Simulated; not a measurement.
# NiH2O2

The computed numbers are results of PBE with spin–orbit coupling (two-component spinors) in a plane-wave PAW code at 420 eV, Γ-centred 8×8×6 mesh, 0.05 eV Gaussian smearing. The datasets are the program's generated set soft_2.

```
CELL_PARAMETERS angstrom
3.17337 0.00000 0.00000
-1.58669 2.74822 0.00000
0.00000 0.00000 4.69270
ATOMIC_POSITIONS crystal
Ni 0.00000 0.00000 0.00000
H 0.33333 0.66667 0.41985
H 0.66667 0.33333 0.58015
O 0.33333 0.66667 0.21259
O 0.66667 0.33333 0.78741
```

The chain of runs began from a measured cell (COD), expanded in volume. The relaxed cell keeps the space group but stands far from the database's in volume, proportions or bond lengths, so the results may not describe the measured structure. The database's entry of this formula in the relaxed cell's space group, P-3m1, has axes of 3.127 × 3.127 × 4.606 Å and 7.80 Å³/atom (2018), the relaxed one 3.173 × 3.173 × 4.693 Å and 8.19.

Magnetic state: ferromagnetic, site spin moments Ni 1.60; H 0.12; O 0.27 μB, along [001] (Cartesian), which lowers the symmetry.

Question: Which orbitals make up the states within about 0.6 eV of each band edge?

Answer: Valence edge: Ni 3d 79 %, O 2p 20 %. Conduction edge: Ni 3d 81 %, O 2p 12 %. Shares are among the projected shells; the gap is 1.18 eV.

Density of states (tetrahedra, averaged over 0.4 eV; states/eV per cell of 5 atoms; energy in eV from the Fermi level; projections on Löwdin-orthogonalised atomic orbitals, summed over sites):

| E | total | Ni 3d | O 2p | H 1s | O 2s | Ni 4s |
| --- | --- | --- | --- | --- | --- | --- |
| -7.65 | 1.7 | 0.2 | 1.1 | 0.2 | 0.1 | 0.0 |
| -7.25 | 0.9 | 0.1 | 0.6 | 0.1 | 0.1 | 0.0 |
| -6.85 | 0.4 | 0.0 | 0.3 | 0.0 | 0.0 | 0.0 |
| -6.45 | 0.4 | 0.0 | 0.3 | 0.0 | 0.0 | 0.0 |
| -6.05 | 0.9 | 0.1 | 0.7 | 0.0 | 0.0 | 0.1 |
| -5.65 | 2.8 | 0.8 | 1.8 | 0.0 | 0.0 | 0.1 |
| -5.25 | 2.9 | 0.7 | 2.0 | 0.0 | 0.0 | 0.1 |
| -4.85 | 3.2 | 0.4 | 2.6 | 0.0 | 0.0 | 0.0 |
| -4.45 | 5.2 | 0.8 | 4.3 | 0.0 | 0.0 | 0.0 |
| -4.05 | 2.3 | 0.3 | 2.0 | 0.0 | 0.0 | 0.0 |
| -3.65 | 1.6 | 0.2 | 1.3 | 0.0 | 0.0 | 0.0 |
| -3.25 | 0.7 | 0.1 | 0.6 | 0.0 | 0.0 | 0.0 |
| -2.85 | 0.2 | 0.0 | 0.2 | 0.0 | 0.0 | 0.0 |
| -2.45 | 2.7 | 2.5 | 0.1 | 0.0 | 0.0 | 0.0 |
| -2.05 | 5.0 | 4.4 | 0.4 | 0.0 | 0.0 | 0.0 |
| -1.65 | 2.2 | 1.6 | 0.5 | 0.0 | 0.1 | 0.0 |
| -1.25 | 6.1 | 5.3 | 0.7 | 0.0 | 0.0 | 0.0 |
| -0.85 | 4.0 | 3.0 | 1.0 | 0.0 | 0.0 | 0.0 |
| -0.45 | 0.0 | 0.0 | 0.0 | 0.0 | 0.0 | 0.0 |
| -0.05 | 0.0 | 0.0 | 0.0 | 0.0 | 0.0 | 0.0 |
| 0.35 | 0.0 | 0.0 | 0.0 | 0.0 | 0.0 | 0.0 |
| 0.75 | 1.8 | 1.5 | 0.2 | 0.0 | 0.1 | 0.0 |
| 1.15 | 2.5 | 1.9 | 0.5 | 0.0 | 0.0 | 0.0 |
| 1.55 | 0.7 | 0.5 | 0.2 | 0.0 | 0.0 | 0.0 |
| 1.95 | 0.1 | 0.0 | 0.0 | 0.0 | 0.0 | 0.0 |
| 2.35 | 0.1 | 0.0 | 0.0 | 0.0 | 0.0 | 0.0 |
| 2.75 | 0.2 | 0.0 | 0.0 | 0.1 | 0.0 | 0.0 |
| 3.15 | 0.3 | 0.0 | 0.0 | 0.1 | 0.0 | 0.0 |
| 3.55 | 0.3 | 0.0 | 0.1 | 0.1 | 0.0 | 0.0 |
| 3.95 | 0.4 | 0.0 | 0.1 | 0.2 | 0.1 | 0.0 |
| 4.35 | 0.5 | 0.0 | 0.1 | 0.2 | 0.1 | 0.0 |
| 4.75 | 0.6 | 0.0 | 0.1 | 0.3 | 0.1 | 0.0 |
| 5.15 | 0.8 | 0.0 | 0.1 | 0.4 | 0.1 | 0.1 |
| 5.55 | 0.9 | 0.0 | 0.2 | 0.4 | 0.1 | 0.1 |
| 5.95 | 0.7 | 0.0 | 0.1 | 0.3 | 0.1 | 0.1 |

Both edges belong to the same 3d shell, so the gap lies inside that shell, split by exchange and the crystal field.

Kohn–Sham gaps of semilocal functionals lie under measured ones, often by a third or more. Site moments are of spin, integrated over Gaussian weights of 0.5 Å, which gives about a tenth less on f atoms than spheres do. No antiparallel order was tried.

The run behind this (5 atoms in its input, 2 SCF iterations) took 43 s on 4 threads of Arm Neoverse V2, with a peak memory of 0.75 GiB. The command was `dft run input.yaml --threads 4 --pin off --max-ram 7168MiB --backend cpu --events-out ev --progress --plain --runs-dir out`. The host was shared, and the program was a development build.
